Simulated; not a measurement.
The system is Mg2Ge.

```
Ge Mg
1.0
     0.00000    3.18900    3.18900
     3.18900    0.00000    3.18900
     3.18900    3.18900    0.00000
Ge Mg
1 2
Cartesian
  0.0000 0.0000 0.0000
  4.7835 4.7835 4.7835
  1.5945 1.5945 1.5945
```

```yaml
Program: an electronic-structure code
Task: relaxation of cell and atoms
Functional: revPBE
Potentials_or_basis: built-in PAW
Cutoff: "420 eV (not typed: the program's choice for these potentials)"
k_mesh: 7 × 7 × 7
Occupations: fermi-dirac, width 0.05 eV
Spin: no spin polarisation
```

At the start: volume 21.62 Å³/atom.

Q: How do energy, volume and symmetry change on relaxing?

A: It ends after 4 steps and the volume is 22.58 Å³/atom (+4.4 %); space group Fm-3m (No. 225, to 0.05 Å).

Step by step:
```tsv
step	energy change (eV)	largest force (eV/Å)	volume (Å³)
1	0.0000	0.0000	64.86
2	-0.0181	0.0000	68.29
3	-0.0188	0.0000	67.74
4	-0.0190	0.0000	67.74
```

Final structure:
```
Ge Mg
1.0
     0.00000    3.23547    3.23547
     3.23547    0.00000    3.23547
     3.23547    3.23547    0.00000
Ge Mg
1 2
Direct
  0.00000 0.00000 0.00000
  0.75000 0.75000 0.75000
  0.25000 0.25000 0.25000
```

Caveat: the plane-wave basis is chosen anew once the cell has moved, so the energies of steps on either side of that aren't comparable; the PAW data sets come from PBE, with cores solved anew for the run's functional, which leaves a small shift of forces and pressure.

Cost: a run of the revPBE cell relaxation behind this (3 atoms in its input) took 4.8 s (wall time) on one thread of Intel Xeon at 2.3 GHz, with a peak memory of 0.36 GiB. Command: `dft run input.yaml --threads 1 --pin off --max-ram 3584MiB --backend cpu --events-out ev --progress --plain --runs-dir out`. The host was shared with other jobs. The program was a development build.
